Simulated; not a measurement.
The system is Sr3SnO.

```
Sn Sr O
1.0
     5.12000    0.00000    0.00000
     0.00000    5.12000    0.00000
     0.00000    0.00000    5.12000
Sn Sr O
1 3 1
Direct
  0.00000 0.00000 0.00000
  0.50000 0.50000 0.00000
  0.50000 0.00000 0.50000
  0.00000 0.50000 0.50000
  0.50000 0.50000 0.50000
```

Base run:

| Property | Result |
| --- | --- |
| Program | unnamed code |
| Functional | PBE |
| Potentials or basis | built-in PAW |
| Cutoff | 250 eV |
| Density cutoff | 1000 eV |
| k mesh | 5 × 5 × 5 |
| Occupations | fermi-dirac, width 0.05 eV |
| Spin | no spin polarisation |

Its results: band gap on the k mesh none (metal or under the smearing width); pressure 1.9 GPa.

Task: The run is repeated on the same cell with these changes: cutoff from 250 eV to 420 eV (not typed: the program's choice for these potentials). What comes out?

Result: Band gap on the k mesh none (metal or under the smearing width); pressure 1.4 GPa.

Caveats: the pressure holds a Pulay correction of +16.1 GPa for the finite cutoff (some runs); the cutoff lies under the one recommended for these potentials (some runs); spin-orbit coupling is left out, which moves the levels of the heavy elements (some runs).

Wall times with 5 atoms in the input: PBE single point, 1.1 s; PBE band structure, 7.2 s. They ran on 2 threads of Arm Neoverse V1. Launch command: `dft run input.yaml --threads 2 --pin off --max-ram 5120MiB --backend cpu --events-out ev --progress --plain --runs-dir out`. Each time covers all that its run computed. The hosts were shared, so the times are rough. The program was a development build.
